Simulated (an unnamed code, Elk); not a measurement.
**Where the states of CuCl lie**

Space group P6_3mc (No. 186). a = 3.910 Å, b = 3.910 Å, c = 6.420 Å, α = 90.00°, β = 90.00°, γ = 120.00°
```csv
atom,site,symmetry,x,y,z
Cu,2b,3m.,0.3333,0.6667,0.0000
Cl,2b,3m.,0.3333,0.6667,0.3850
```

The runs use the primitive cell with vectors (3.910, 0.000, 0.000), (-1.955, 3.386, 0.000), (0.000, 0.000, 6.420) Å, to which the k mesh refers.

The structure is hexagonal, space group P6_3mc (No. 186). The conventional cell has a = 3.910 Å, b = 3.910 Å, c = 6.420 Å, α = 90.00°, β = 90.00°, γ = 120.00°. Cu (site symmetry 3m) has 4 Cl at 2.38 to 2.47 Å as nearest neighbours. Cl (site symmetry 3m) has 4 Cu at 2.38 to 2.47 Å as nearest neighbours.

The cell is COD entry 9008865, as deposited and not checked against the literature; nothing was relaxed.

Theory: DFT, PBE, all-electron APW+lo, Dirac cores, scalar-relativistic bands (Elk 11.2.3 with local patches).

Sampling and basis: a Γ-centred 9×9×5 k mesh, Fermi–Dirac smearing of 0.0816 eV, R·Kmax = 8 on the mean sphere radius, lmax = 10, no spin polarisation; local orbitals for empty d or f shells were added to the species files; the unnamed code's LAPW agrees with Elk's plain run of this crystal within 0.15 eV in the gap (where the two part, Elk's levels and gaps are left out).

States per eV and cell, averaged over 0.6 eV, from -5.6 to 3.5 eV, with energies (bin centres) from the valence-band top; empty bins are left out. The partial columns, the largest 5 alone, are parts inside the muffin-tin spheres by angular momentum, or the part between the spheres (interstitial), summed over atoms of an element.

| E (eV) | total | Cu d | interstitial | Cl p | Cu s | Cu p |
| --- | --- | --- | --- | --- | --- | --- |
| -5.4 | 4.32 | 0.31 | 1.61 | 2.19 | 0.08 | 0.11 |
| -4.8 | 9.78 | 1.13 | 3.17 | 5.20 | 0.03 | 0.22 |
| -4.2 | 0.89 | 0.11 | 0.28 | 0.48 | 0.00 | 0.02 |
| -1.9 | 0.94 | 0.82 | 0.10 | 0.00 | 0.00 | 0.00 |
| -1.3 | 17.51 | 15.76 | 1.45 | 0.12 | 0.04 | 0.03 |
| -0.7 | 12.82 | 11.01 | 0.96 | 0.66 | 0.04 | 0.07 |
| -0.2 | 3.31 | 2.66 | 0.25 | 0.35 | 0.01 | 0.02 |
| 0.4 | 0.01 | 0.01 | 0.00 | 0.00 | 0.00 | 0.00 |
| 1.0 | 0.09 | 0.00 | 0.05 | 0.01 | 0.02 | 0.00 |
| 1.6 | 0.25 | 0.01 | 0.13 | 0.03 | 0.05 | 0.00 |
| 2.2 | 0.48 | 0.01 | 0.25 | 0.07 | 0.09 | 0.01 |
| 2.7 | 1.15 | 0.02 | 0.61 | 0.14 | 0.23 | 0.03 |
| 3.3 | 1.92 | 0.04 | 1.01 | 0.22 | 0.41 | 0.06 |

(1) Which of the resolved shells contributes most in the top eV of the valence band?

(2) Where is the centre of the filled Cu d states between -15 eV and the top of the filled states?

Answers

(1) Cu d, with 85 % of all states there; Cl p follows with 6 %.

(2) -1.24 eV from the valence-band top.

Wall time of the runs with 4 atoms in the input: unnamed code, 80 s on one thread (processor not recorded). Some hosts were shared, so the times are rough. The unnamed code was a development build.
